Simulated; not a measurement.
The system is SnS.

```
Sn S
1.0
     0.00000    2.90000    2.90000
     2.90000    0.00000    2.90000
     2.90000    2.90000    0.00000
Sn S
1 1
Direct
  0.50000 0.50000 0.50000
  0.00000 0.00000 0.00000
```

Measurements of this composition are mostly on another form, of space group No. 62.

| Quantity | Value |
| --- | --- |
| Program | unnamed code |
| Task | relaxation of cell and atoms |
| Functional | PBE0 |
| Dispersion | D3(BJ) |
| Potentials or basis | built-in PAW |
| Cutoff | 420 eV (not typed: the program's choice for these potentials) |
| k mesh | 5 × 5 × 5 |
| Occupations | gaussian, width 0.025 eV |
| Spin | no spin polarisation |

At the start: volume 24.39 Å³/atom.

Task: Where does the relaxation end?

Result: It ends after 5 steps and the volume is 23.43 Å³/atom (-3.9 %); space group Fm-3m (No. 225, to 0.05 Å).

The path:
```
step  energy change (eV)  largest force (eV/Å)  volume (Å³)
   1              0.0000                0.0000        48.78
   2             -0.0100                0.0000        45.80
   3             -0.0147                0.0000        46.93
   4             -0.0147                0.0000        46.87
   5             -0.0143                0.0000        46.87
```

Final structure:
```
CELL_PARAMETERS angstrom
0.00000 2.86161 2.86161
2.86161 0.00000 2.86161
2.86161 2.86161 0.00000
ATOMIC_POSITIONS crystal
Sn 0.50000 0.50000 0.50000
S 0.00000 0.00000 0.00000
```

Caveat: the plane-wave basis is chosen anew once the cell has moved, so the energies of steps on either side of that aren't comparable; the PAW data sets come from PBE, with cores solved anew for the run's functional, which leaves a small shift of forces and pressure.

Timing: the PBE0+D3(BJ) cell relaxation behind this (2 atoms in its input) needed 69 s on one thread of Intel Xeon Platinum 8581C (Emerald Rapids), with a peak memory of 0.94 GiB. The command was `dft run input.yaml --threads 1 --pin off --max-ram 2560MiB --backend cpu --events-out ev --progress --plain --runs-dir out`. The host was shared, and the program was a development build.
